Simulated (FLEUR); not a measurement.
The system is LaTe.

```
La Te
1.0
     0.00000    3.21800    3.21800
     3.21800    0.00000    3.21800
     3.21800    3.21800    0.00000
La Te
1 1
Cartesian
  0.0000 0.0000 0.0000
  3.2180 3.2180 3.2180
```

- Program: FLEUR MaX-R8.1 (later development tree)
- Task: single point
- Functional: PBE
- Potentials or basis: all-electron
- Basis: FLAPW
- Kmax: 4.1 1/bohr
- k mesh: 7 × 7 × 7
- Occupations: fermi-dirac, width 0.05 eV
- Spin: no spin polarisation
- Gmax: 12.7 1/bohr
- Muffin-tin radii: La 2.66, Te 2.59 bohr
- lmax: La 11, Te 11
- Local orbitals a species: La 5, Te 6
- Max iterations: 60
- Mixing factor: 0.05
- Mixer: Anderson
- Mixer history: 15
- Density convergence: 1e-05 me/bohr^3

On this cell: largest force zero by symmetry; band gap on the k mesh none (metal or under the smearing width).

The same run follows on a disturbed copy (atoms moved at random, drawn with an rms of 0.05 Å):

```
La Te
1.0
     0.00000    3.21800    3.21800
     3.21800    0.00000    3.21800
     3.21800    3.21800    0.00000
La Te
1 1
Direct
  0.99319 0.00874 0.00306
  0.48979 0.50318 0.50677
```

Q: What changes?

A: The energy (extrapolated to zero smearing) moves by +1.2 meV/atom; largest force 0.168 eV/Å; band gap on the k mesh none (metal or under the smearing width).

Forces in eV/Å, atoms in the order of the input:
```
La  -0.034  0.006 -0.165
Te   0.034 -0.006  0.164
```

Cost: of two timed runs behind this (PBE single point; inputs of 2 atoms), the shorter took 59 s of wall time and the longer 24 min, on one thread of Arm Neoverse V2. Launch command: `inpgen -f crystal.txt -profile fastHighL; fleur_MPI`. The hosts were shared with other jobs.
